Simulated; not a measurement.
Cd$_{2}$SeS: a run of the program with trial settings.

```yaml
crystal:
  lattice:
    - [4.2976524075, 0.0, 0.0]
    - [-2.1488262038, 3.7218761616, 0.0]
    - [0.0, 0.0, 7.0078730001]
  atoms:
    - { symbol: Cd, position: [0.0, 0.0, 0.490227] }
    - { symbol: Cd, position: [0.3333333333, 0.6666666667, 0.009644] }
    - { symbol: Se, position: [0.3333333333, 0.6666666667, 0.625746] }
    - { symbol: S, position: [0.0, 0.0, 0.122382] }
basis:
  ecutwfc: 420
kpoints:
  mp_grid: { grid: [6, 6, 2] }
hamiltonian:
  xc: pbe
scf:
  occupations: { method: methfessel_paxton }
output:
  forces: true
  stress: true
  eigenvalues: true
```

Command:

```bash
dft run input.yaml --threads 1 --pin off --max-ram 1331MiB --backend cpu --events-out ev --progress --plain --runs-dir out
```

From the log (HF is the Harris–Foulkes energy, dr2 the density residual in eV):

```text
Pseudopotential: Cd, paw, valence charge 20, recommended cutoff 420 eV (normal)
Pseudopotential: Se, paw, valence charge 16, recommended cutoff 420 eV (normal)
Pseudopotential: S, paw, valence charge 6, recommended cutoff 420 eV (normal)
Crystal: 4 atoms, lattice volume = 112.093 Å³
Basis set: ecut = 420 eV, 2189 PW (Γ), exchange–correlation on 60×60×96 points (8 copies of the dense FFT grid, shifted against one another)
Bands: 38, of which v1, the nominal top of the filled ones, is band 31 counted from 1 (30 counted from 0)
Symmetry: 6 space group operations
Space group: P3m1 (ITA 156), of the structure as read, at distance tolerance 4.8e-5 Å
k-points: 14 of 72 (time reversal used)
Initial density: superposition of atomic densities, corrected by the library's trained network
SCF iter   1: HF=-22882.586411 eV  Δρ=8.12e-4  dr2=1.63e-3
SCF iter   2: HF=-22882.587580 eV  S|Δr|=    0.00e0  Δρ=4.58e-4  dr2=4.42e-4
SCF iter   3: HF=-22882.587617 eV  S|Δr|=    0.00e0  Δρ=1.84e-4  dr2=3.55e-5
automatic band count: iteration 3 solves 37 bands in place of 38: the levels show a gap, and the empty bands left out lie too high to hold charge; the band table lists the bands solved (type scf.n_extra_bands for more)
SCF iter   4: HF=-22882.587623 eV  S|Δr|=    0.00e0  Δρ=8.36e-5  dr2=8.69e-6
SCF iter   5: HF=-22882.587634 eV  S|Δr|=    0.00e0  Δρ=2.76e-5  dr2=1.54e-6
SCF iter   6: HF=-22882.587635 eV  S|Δr|=    0.00e0  Δρ=8.83e-6  dr2=1.23e-7
SCF iter   7: F=-22882.587635 eV  HF=-22882.587635 eV  S|Δr|=    0.00e0  Δρ=3.84e-6  dr2=1.99e-8
SCF 1 converged in 7 iterations: F = -22882.587635 eV  dr2 = 1.99e-8
SCF converged after 7 iterations
Stability not checked: this state was not tested for a lower state beside it, because cold or Methfessel-Paxton smearing, or corrected tetrahedra, fill the levels in a way that the test cannot read (fill_not_monotonic; see scf.lower_state_search)
Free energy (F): -22882.587635 eV
E sigma→0 (E₀):  -22882.587635 eV
Entropy (-TS):   0.000000 eV (0.000 meV/atom)
Fermi energy:    6.865842 eV
Step filling:    the computed levels leave a gap of 0.6833 eV = 6.8 smearing widths at the electron count; against every level under it full and every level over it empty, smearing changes F+E_penalty+E_count by +8.71e-6 meV and its σ→0 estimate by -4.40e-5 meV
--- Forces (eV/Å), atoms counted from 1 ---
  atom   1  Cd    -0.00000000    -0.00000000    -0.04261059
  atom   2  Cd     0.00000000     0.00000000     0.02721392
  atom   3  Se     0.00000000     0.00000000     0.02666409
  atom   4  S     -0.00000000    -0.00000000    -0.01128193
--- Stress (GPa, compression-positive) ---
       -0.302549       0.000000      -0.000000
        0.000000      -0.302549      -0.000000
       -0.000000      -0.000000      -0.317574
  P = ⅓ Tr σ = -0.3076 GPa (-3.076 kbar)
```

Settings here are deliberately varied, not converged.

Time and hardware: of two timed runs behind this (PBE single point; inputs of 4 atoms), the shorter needed 2.8 s of wall time and the longer 3.4 s, on one thread (processor not recorded). The program was a development build.
